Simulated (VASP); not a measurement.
# AlCu3 (Fm-3m) in VASP: a series of runs, part 2 of 3

VASP 6.6.1. Earlier steps stand in the parts before.

## (4) Single point, PBE

The input, INCAR:

```
  PREC = Accurate
  ENCUT = 450
  EDIFF = 1E-4
  ISMEAR = 0
  SIGMA = 0.1
  LREAL = F
  LASPH = T
  NELM = 100
  ALGO = Normal
  ISIF = 2
  LWAVE = F
  LCHARG = F
  GGA = PE
  NBANDS = 26
  ADDGRID = F
```

The input, KPOINTS:

```
Automatic mesh
0
Gamma
  4 4 4
```

The input, POSCAR:

```
AlCu3
1.0
    0.0000000000      2.8880109880      2.8880109880
    2.8880109880      0.0000000000      2.8880109880
    2.8880109880      2.8880109880      0.0000000000
Cu Al
3 1
Direct
    0.7356810000      0.7300070000      0.7614400000
    0.2731870000      0.2520390000      0.2306780000
    0.5098200000      0.5036970000      0.4975940000
   -0.0032560000      0.0106290000     -0.0174080000
```

Potentials or basis: VASP PAW PBE potentials, release 64 (Cu, Al).

Started as:

```console
cat potpaw_PBE.64/Cu/POTCAR potpaw_PBE.64/Al/POTCAR > POTCAR
mpirun -np 1 vasp_std > vasp.out
```

OUTCAR:

```text
PREC = Accurate
   ENCUT = 450
   EDIFF = 1E-4
   ISMEAR = 0
   LREAL = F
   LASPH = T
   NELM = 100
   ISIF = 2
   GGA = PE

 Found     36 irreducible k-points:

 Following reciprocal coordinates:
            Coordinates               Weight
  0.000000  0.000000  0.000000      1.000000
  0.250000  0.000000  0.000000      2.000000
  0.000000  0.250000  0.000000      2.000000
  0.000000  0.000000  0.250000      2.000000
  0.250000  0.250000  0.250000      2.000000
  0.500000  0.000000  0.000000      1.000000
   k-points           NKPTS =     36   k-points in BZ     NKDIM =     36   number of bands    NBANDS=     26
   number of dos      NEDOS =    301   number of ions     NIONS =      4
   total plane-waves  NPLWV =  21952
   dimension x,y,z NGX =    28 NGY =   28 NGZ =   28
   dimension x,y,z NGXF=    56 NGYF=   56 NGZF=   56
   ions per type =               3   1
   NGX,Y,Z   is equivalent  to a cutoff of  11.40, 11.40, 11.40 a.u.
   NGXF,Y,Z  is equivalent  to a cutoff of  22.79, 22.79, 22.79 a.u.
 SYSTEM =  unknown system
   PREC   = accura    normal or accurate (medium, high low for compatibility)
   ISTART =      0    job   : 0-new  1-cont  2-samecut
   ICHARG =      2    charge: 1-file 2-atom 10-const
   ISPIN  =      1    spin polarized calculation?
   LNONCOLLINEAR =      F non collinear calculations
   LSORBIT =      F    spin-orbit coupling
   LASPH  =      T    aspherical Exc in radial PAW
   ENCUT  =  450.0 eV  33.07 Ry    5.75 a.u.   7.06  7.06  7.06*2*pi/ulx,y,z
   NELM   =    100;   NELMIN=  2; NELMDL= -5     # of ELM steps
   EDIFF  = 0.1E-03   stopping-criterion for ELM
   LREAL  =      F    real-space projection
   EDIFFG = 0.1E-02   stopping-criterion for IOM
   NSW    =      0    number of steps for IOM
   IBRION =     -1    ionic relax: 0-MD 1-quasi-New 2-CG
   NFREE  =      0    steps in history (QN), initial steepest desc. (CG)
   ISIF   =      2    stress and relaxation
   ISYM   =      2    0-nonsym 1-usesym 2-fastsym
   POTIM  = 0.5000    time-step for ionic-motion
   TEBEG  =    0.0;   TEEND  =   0.0 temperature during run
   PSTRESS=    0.0 pullay stress
   NELECT =      36.0000    total number of electrons
   NUPDOWN=      -1.0000    fix difference up-down
   EMIN   =  10.00;   EMAX   =-10.00  energy-range for DOS
   EFERMI =   0.00;   METHOD = LEGACY
   ISMEAR =     0;   SIGMA  =   0.10  broadening in eV -4-tet -1-fermi 0-gaus
   EFERMI_NEDOS =   21; number of points for ismear=-14 and -15
   IALGO  =     38    algorithm
   IMIX   =      4    mixing-type and parameters
     AMIX     =   0.40;   BMIX     =  1.00
     AMIX_MAG =   1.60;   BMIX_MAG =  1.00
  volume/ion in A,a.u.               =      12.04        81.28
  Fermi-wavevector in a.u.,A,eV,Ry     =   1.485594  2.807366 30.027919  2.206990
  Thomas-Fermi vector in A             =   2.598986
   LORBIT       =      0    0 simple, 1 ext, 2 COOP (PROOUT), +10 PAW based schemes
   GGA     = PE    functional components
   LHFCALC =     F    Hartree Fock is set to
   AEXX    =    0.0000 exact exchange contribution
   IVDW    =     0    specifies the selected vdW correction
   LEPSILON=     F    determine dielectric tensor
   LRPA    =     F    only Hartree local field effects (RPA)
 non-spin polarized calculation
 Gauss-broadening in eV      SIGMA  =   0.10
  energy-cutoff  :      450.00
  volume of cell :       48.18
 maximum number of plane-waves:      1056
   NGX = 15   NGY = 15   NGZ = 15

 number of electron      36.0000004 magnetization

 Free energy of the ion-electron system (eV)
  ---------------------------------------------------
  ext. energy  EPLUGINS =         0.00000000
  ---------------------------------------------------
  free energy    TOTEN  =       -15.44904907 eV

  energy without entropy =      -15.43296916  energy(sigma->0) =      -15.44100912

 E-fermi :   8.5211     XC(G=0): -12.3196

 val. band max:        8.5196326875   @ k =   0.2500  -0.2500  -0.2500
 cond. band min:       8.5217391223   @ k =  -0.2500   0.2500  -0.2500
 fundamental gap:      0.0021064348
 Fermi energy:         8.5211299118

 k-point     1 :       0.0000    0.0000    0.0000
  band No.  band energies     occupation
      1      -1.9257      2.00000
      2       3.9127      2.00000
      3       3.9602      2.00000
      4       4.0355      2.00000
      5       4.0650      2.00000
      6       4.1005      2.00000
[... 18 lines left out ...]
     25      15.4282      0.00000
     26      15.6655      0.00000

 k-point     2 :       0.2500    0.0000    0.0000
  band No.  band energies     occupation
      1      -1.0711      2.00000
      2       3.6048      2.00000
      3       3.9469      2.00000
      4       3.9629      2.00000
      5       4.3599      2.00000
      6       4.4330      2.00000
[... 18 lines left out ...]
     25      15.8765      0.00000
     26      16.7916      0.00000

 k-point     3 :       0.0000    0.2500    0.0000
  band No.  band energies     occupation
      1      -1.0711      2.00000
      2       3.6142      2.00000
      3       3.9439      2.00000
      4       3.9644      2.00000
      5       4.3431      2.00000
      6       4.4374      2.00000
[... 18 lines left out ...]
     25      15.8949      0.00000
     26      16.8008      0.00000

 k-point     4 :       0.0000    0.0000    0.2500
  band No.  band energies     occupation
      1      -1.0738      2.00000
      2       3.6635      2.00000
      3       3.9280      2.00000
      4       3.9453      2.00000
      5       4.3452      2.00000
      6       4.3972      2.00000
[... 18 lines left out ...]
     25      15.9398      0.00000
     26      16.8251      0.00000

 k-point     5 :       0.2500    0.2500    0.2500
  band No.  band energies     occupation
      1      -1.0738      2.00000
      2       3.6606      2.00000
      3       3.9266      2.00000
      4       3.9483      2.00000
      5       4.3448      2.00000
      6       4.4070      2.00000
[... 18 lines left out ...]
     25      15.9333      0.00000
     26      16.8232      0.00000

 k-point     6 :       0.5000    0.0000    0.0000
  band No.  band energies     occupation
      1       1.1368      2.00000
      2       1.4179      2.00000
      3       4.0700      2.00000
      4       4.0892      2.00000
      5       4.6297      2.00000
      6       4.6904      2.00000
[... 18 lines left out ...]
     25      19.4239      0.00000
     26      20.6256      0.00000

 [... further k-points ...]

------------------------ aborting loop because EDIFF is reached ----------------------------------------

  FORCE on cell =-STRESS in cart. coord.  units (eV):
  Direction    XX          YY          ZZ          XY          YZ          ZX
  --------------------------------------------------------------------------------------
  -------------------------------------------------------------------------------------
  Total        2.8939972      2.8799431      2.7419496      0.0584214     -0.0227050      0.0511254
  in kB       96.2458845     95.7784863     91.1892265      1.9429240     -0.7551006      1.7002828
  external PRESSURE =      94.4045325 kB  Pullay stress =       0.0000000 kB

 VOLUME and BASIS-vectors are now :
 -----------------------------------------------------------------------------
  energy-cutoff  :      450.00
  volume of cell :       48.18
      direct lattice vectors                 reciprocal lattice vectors
     0.000000000  2.888010988  2.888010988    -0.173129535  0.173129535  0.173129535
     2.888010988  0.000000000  2.888010988     0.173129535 -0.173129535  0.173129535
     2.888010988  2.888010988  0.000000000     0.173129535  0.173129535 -0.173129535

 POSITION                                       TOTAL-FORCE (eV/Angst)
 -----------------------------------------------------------------------------------
      4.30732      4.32370      4.23292         0.243688     -0.051973      0.843103
      1.39409      1.45517      1.51686         0.309898     -0.202112     -0.310290
      2.89174      2.90942      2.92705        -0.329352     -0.256906     -0.327304
      2.86843      5.71634      2.90930        -0.224233      0.510991     -0.205509
 -----------------------------------------------------------------------------------
    total drift:                               -0.001123     -0.001006      0.000910

  FREE ENERGIE OF THE ION-ELECTRON SYSTEM (eV)
  ---------------------------------------------------
  free  energy   TOTEN  =       -15.4490490727 eV

  energy  without entropy=      -15.4329691616  energy(sigma->0) =      -15.44100912
```

stdout:

```text
POSCAR found type information on POSCAR CuAl
 POSCAR found :  2 types and       4 ions
 scaLAPACK will be used
 LDA part: xc-table for (Slater+PW92), standard interpolation
 POSCAR, INCAR and KPOINTS ok, starting setup
 FFT: planning ... GRIDC
 FFT: planning ... GRID_SOFT
 FFT: planning ... GRID
 WAVECAR not read
 entering main loop
```

Run time: 27 s. Hardware: 1 thread of Intel Xeon Platinum 8259CL at 2.50GHz (Skylake/Cascade Lake), shared host; peak memory 0.17 GiB.

The run converged, but some of its settings lie outside the range that counts as converged, so its numbers aren't taken as properties of the crystal.

What came out:

| Property | Result |
| --- | --- |
| Free energy | -15.4490 eV |
| Pressure | 9.4 GPa |
| Largest force | 0.879 eV/Å |
| Band gap on the k mesh | none (metal or under the smearing width) |

Caveat: the k mesh is coarse (spacing up to 0.47 Å⁻¹), so the values aren't converged.

## (5) Single point, PBE

INCAR: that of step 4 with these lines changed.

```diff
@@ -2,3 +2,3 @@
   ENCUT = 450
-  EDIFF = 1E-4
+  EDIFF = 1E-5
   ISMEAR = 0
```

KPOINTS is that of step 4.

The input, POSCAR:

```
AlCu3
1.0
    0.0000000000      2.8880109880      2.8880109880
    2.8880109880      0.0000000000      2.8880109880
    2.8880109880      2.8880109880      0.0000000000
Cu Al
3 1
Direct
    0.7500000000      0.7500000000      0.7500000000
    0.2500000000      0.2500000000      0.2500000000
    0.5000000000      0.5000000000      0.5000000000
    0.0000000000      0.0000000000      0.0000000000
```

Potentials or basis: VASP PAW PBE potentials, release 64 (Cu, Al).

Started as:

```console
cat potpaw_PBE.64/Cu/POTCAR potpaw_PBE.64/Al/POTCAR > POTCAR
mpirun -np 1 vasp_std > vasp.out
```

OUTCAR:

```text
PREC = Accurate
   ENCUT = 450
   EDIFF = 1E-5
   ISMEAR = 0
   LREAL = F
   LASPH = T
   NELM = 100
   ISIF = 2
   GGA = PE

 Found      8 irreducible k-points:

 Following reciprocal coordinates:
            Coordinates               Weight
  0.000000  0.000000  0.000000      1.000000
  0.250000  0.000000  0.000000      8.000000
  0.500000  0.000000  0.000000      4.000000
  0.250000  0.250000  0.000000      6.000000
  0.500000  0.250000  0.000000     24.000000
 -0.250000  0.250000  0.000000     12.000000
   k-points           NKPTS =      8   k-points in BZ     NKDIM =      8   number of bands    NBANDS=     26
   number of dos      NEDOS =    301   number of ions     NIONS =      4
   total plane-waves  NPLWV =  21952
   dimension x,y,z NGX =    28 NGY =   28 NGZ =   28
   dimension x,y,z NGXF=    56 NGYF=   56 NGZF=   56
   ions per type =               3   1
   NGX,Y,Z   is equivalent  to a cutoff of  11.40, 11.40, 11.40 a.u.
   NGXF,Y,Z  is equivalent  to a cutoff of  22.79, 22.79, 22.79 a.u.
 SYSTEM =  unknown system
   PREC   = accura    normal or accurate (medium, high low for compatibility)
   ISTART =      0    job   : 0-new  1-cont  2-samecut
   ICHARG =      2    charge: 1-file 2-atom 10-const
   ISPIN  =      1    spin polarized calculation?
   LNONCOLLINEAR =      F non collinear calculations
   LSORBIT =      F    spin-orbit coupling
   LASPH  =      T    aspherical Exc in radial PAW
   ENCUT  =  450.0 eV  33.07 Ry    5.75 a.u.   7.06  7.06  7.06*2*pi/ulx,y,z
   NELM   =    100;   NELMIN=  2; NELMDL= -5     # of ELM steps
   EDIFF  = 0.1E-04   stopping-criterion for ELM
   LREAL  =      F    real-space projection
   EDIFFG = 0.1E-03   stopping-criterion for IOM
   NSW    =      0    number of steps for IOM
   IBRION =     -1    ionic relax: 0-MD 1-quasi-New 2-CG
   NFREE  =      0    steps in history (QN), initial steepest desc. (CG)
   ISIF   =      2    stress and relaxation
   ISYM   =      2    0-nonsym 1-usesym 2-fastsym
   POTIM  = 0.5000    time-step for ionic-motion
   TEBEG  =    0.0;   TEEND  =   0.0 temperature during run
   PSTRESS=    0.0 pullay stress
   NELECT =      36.0000    total number of electrons
   NUPDOWN=      -1.0000    fix difference up-down
   EMIN   =  10.00;   EMAX   =-10.00  energy-range for DOS
   EFERMI =   0.00;   METHOD = LEGACY
   ISMEAR =     0;   SIGMA  =   0.10  broadening in eV -4-tet -1-fermi 0-gaus
   EFERMI_NEDOS =   21; number of points for ismear=-14 and -15
   IALGO  =     38    algorithm
   IMIX   =      4    mixing-type and parameters
     AMIX     =   0.40;   BMIX     =  1.00
     AMIX_MAG =   1.60;   BMIX_MAG =  1.00
  volume/ion in A,a.u.               =      12.04        81.28
  Fermi-wavevector in a.u.,A,eV,Ry     =   1.485594  2.807366 30.027919  2.206990
  Thomas-Fermi vector in A             =   2.598986
   LORBIT       =      0    0 simple, 1 ext, 2 COOP (PROOUT), +10 PAW based schemes
   GGA     = PE    functional components
   LHFCALC =     F    Hartree Fock is set to
   AEXX    =    0.0000 exact exchange contribution
   IVDW    =     0    specifies the selected vdW correction
   LEPSILON=     F    determine dielectric tensor
   LRPA    =     F    only Hartree local field effects (RPA)
 non-spin polarized calculation
 Gauss-broadening in eV      SIGMA  =   0.10
  energy-cutoff  :      450.00
  volume of cell :       48.18
 maximum number of plane-waves:      1056
   NGX = 15   NGY = 15   NGZ = 15

 number of electron      35.9999964 magnetization

 Free energy of the ion-electron system (eV)
  ---------------------------------------------------
  ext. energy  EPLUGINS =         0.00000000
  ---------------------------------------------------
  free energy    TOTEN  =       -15.53525889 eV

  energy without entropy =      -15.51705644  energy(sigma->0) =      -15.52615766

 E-fermi :   8.4942     XC(G=0): -12.3246

 val. band max:        8.4554434073   @ k =   0.5000   0.2500   0.0000
 cond. band min:       9.0148110113   @ k =   0.2500   0.2500   0.0000
 fundamental gap:      0.5593676040
 Fermi energy:         8.4942301073

 k-point     1 :       0.0000    0.0000    0.0000
  band No.  band energies     occupation
      1      -1.9207      2.00000
      2       3.9837      2.00000
      3       3.9837      2.00000
      4       4.0689      2.00000
      5       4.0689      2.00000
      6       4.0689      2.00000
[... 18 lines left out ...]
     25      15.5519      0.00000
     26      15.5519      0.00000
[... 122 lines left out ...]
      4       4.1014      2.00000
      5       4.2119      2.00000
      6       4.6289      2.00000
[... 18 lines left out ...]
     25      18.4668      0.00000
     26      19.2761      0.00000

 [... further k-points ...]

------------------------ aborting loop because EDIFF is reached ----------------------------------------

  FORCE on cell =-STRESS in cart. coord.  units (eV):
  Direction    XX          YY          ZZ          XY          YZ          ZX
  --------------------------------------------------------------------------------------
  -------------------------------------------------------------------------------------
  Total        2.1300613      2.1300613      2.1300613     -0.0000000      0.0000000     -0.0000000
  in kB       70.8396098     70.8396098     70.8396098     -0.0000000      0.0000000     -0.0000000
  external PRESSURE =      70.8396098 kB  Pullay stress =       0.0000000 kB

 VOLUME and BASIS-vectors are now :
 -----------------------------------------------------------------------------
  energy-cutoff  :      450.00
  volume of cell :       48.18
      direct lattice vectors                 reciprocal lattice vectors
     0.000000000  2.888010988  2.888010988    -0.173129535  0.173129535  0.173129535
     2.888010988  0.000000000  2.888010988     0.173129535 -0.173129535  0.173129535
     2.888010988  2.888010988  0.000000000     0.173129535  0.173129535 -0.173129535

 POSITION                                       TOTAL-FORCE (eV/Angst)
 -----------------------------------------------------------------------------------
      4.33202      4.33202      4.33202        -0.000000     -0.000000     -0.000000
      1.44401      1.44401      1.44401         0.000000      0.000000      0.000000
      2.88801      2.88801      2.88801        -0.000000      0.000000     -0.000000
      0.00000      0.00000      0.00000        -0.000000     -0.000000     -0.000000
 -----------------------------------------------------------------------------------
    total drift:                                0.000000      0.000000      0.000000

  FREE ENERGIE OF THE ION-ELECTRON SYSTEM (eV)
  ---------------------------------------------------
  free  energy   TOTEN  =       -15.5352588872 eV

  energy  without entropy=      -15.5170564407  energy(sigma->0) =      -15.52615766
```

OSZICAR:

```text
N       E                     dE             d eps       ncg     rms          rms(c)
DAV:   1     0.239429047348E+03    0.23943E+03   -0.14184E+04   432   0.194E+03
DAV:   2    -0.309968242166E+01   -0.24253E+03   -0.23205E+03   416   0.333E+02
DAV:   3    -0.191992710681E+02   -0.16100E+02   -0.15251E+02   486   0.123E+02
DAV:   4    -0.195465467177E+02   -0.34728E+00   -0.34671E+00   642   0.206E+01
DAV:   5    -0.195515642151E+02   -0.50175E-02   -0.50171E-02   632   0.199E+00    0.164E+01
DAV:   6    -0.182272418358E+02    0.13243E+01   -0.39855E+01   484   0.150E+02    0.104E+01
DAV:   7    -0.155541581839E+02    0.26731E+01   -0.92723E+00   506   0.750E+01    0.104E+00
DAV:   8    -0.155676301074E+02   -0.13472E-01   -0.66280E-01   552   0.189E+01    0.125E+00
DAV:   9    -0.155554960724E+02    0.12134E-01   -0.88181E-02   510   0.121E+01    0.106E+00
DAV:  10    -0.155353008798E+02    0.20195E-01   -0.38766E-02   538   0.513E+00    0.140E-01
DAV:  11    -0.155352321558E+02    0.68724E-04   -0.42429E-03   658   0.112E+00    0.437E-02
DAV:  12    -0.155352527951E+02   -0.20639E-04   -0.43530E-04   534   0.295E-01    0.119E-02
DAV:  13    -0.155352588872E+02   -0.60922E-05   -0.40328E-05   342   0.184E-01
   1 F= -.15535259E+02 E0= -.15526158E+02  d E =-.182024E-01
```

Run time: 10 s. Hardware: 1 thread of Intel Xeon Platinum 8259CL at 2.50GHz (Skylake/Cascade Lake), shared host; peak memory 0.15 GiB.

These settings aren't checked as converged: the numbers below hold their error.

Results:

| Property | Result |
| --- | --- |
| Free energy | -15.5353 eV |
| Pressure | 7.1 GPa |
| Band gap on the k mesh | none (metal or under the smearing width) |

Caveat: the k mesh is coarse (spacing up to 0.47 Å⁻¹), so the values aren't converged.

[end of part 2 of 3]
